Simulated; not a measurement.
## VPbO$_{3}$: which magnetic state is lowest?

These are results of DFT PBE, scalar-relativistic, plane waves, PAW, not measurements.

```
V Pb O
1.0
     3.93257    0.00000    0.00000
     0.00000    3.93257    0.00000
     0.00000    0.00000    3.93257
V Pb O
1 1 3
Direct
  0.50000 0.50000 0.50000
  0.00000 0.00000 0.00000
  0.00000 0.50000 0.50000
  0.50000 0.50000 0.00000
  0.50000 0.00000 0.50000
```

```
plane-wave cutoff                               : 420 eV
Γ-centred k-mesh                                : 10×10×10
occupation rule                                 : Gaussian smearing, 0.1 eV
list of starting moments (μB, in atom order)    : 2 0 0 0 0
check for lower electronic states after the SCF : off
```

Each order was relaxed in cell and atoms. A propagation vector, in units of the reciprocal vectors, doubles the cell, which takes an equally dense mesh. No Hubbard U is used, and semilocal functionals often make open-shell oxides metallic. Site moments are spin moments in atom-centred spheres that scale with the neighbour distance. The states are those that the runs reached from these starts; a lower one can exist.

Starts tried: no spin; ferromagnetic; antiferromagnetic, doubled cell, propagation vector (0, 0, 1/2). Which state comes out lowest, and what are the moments?

The lowest state is ferromagnetic, reached from the start “ferromagnetic”, with site moments (μB) V +0.34. The next state lies only 0.93 meV/atom higher, which mesh, smearing and relaxation can turn, so the order isn't settled.

```tsv
start	ends	energy above lowest (meV/atom)	site moments (μB)	gap on mesh (eV)	volume (Å³/atom)
no spin	non-magnetic	3.47	none over 0.05	metal	11.82
ferromagnetic	ferromagnetic	0.00	V +0.34	metal	11.83
antiferromagnetic, doubled cell, propagation vector (0, 0, 1/2)	antiferromagnetic	0.93	V +0.44, V -0.44	metal	11.84
```

Symmetry holds off the tilts and polar distortions that many cubic perovskites undergo.

Cost: 3 runs of about 6.4 core-minutes in all, on AMD EPYC 7B13 (Zen 3) (shared hosts).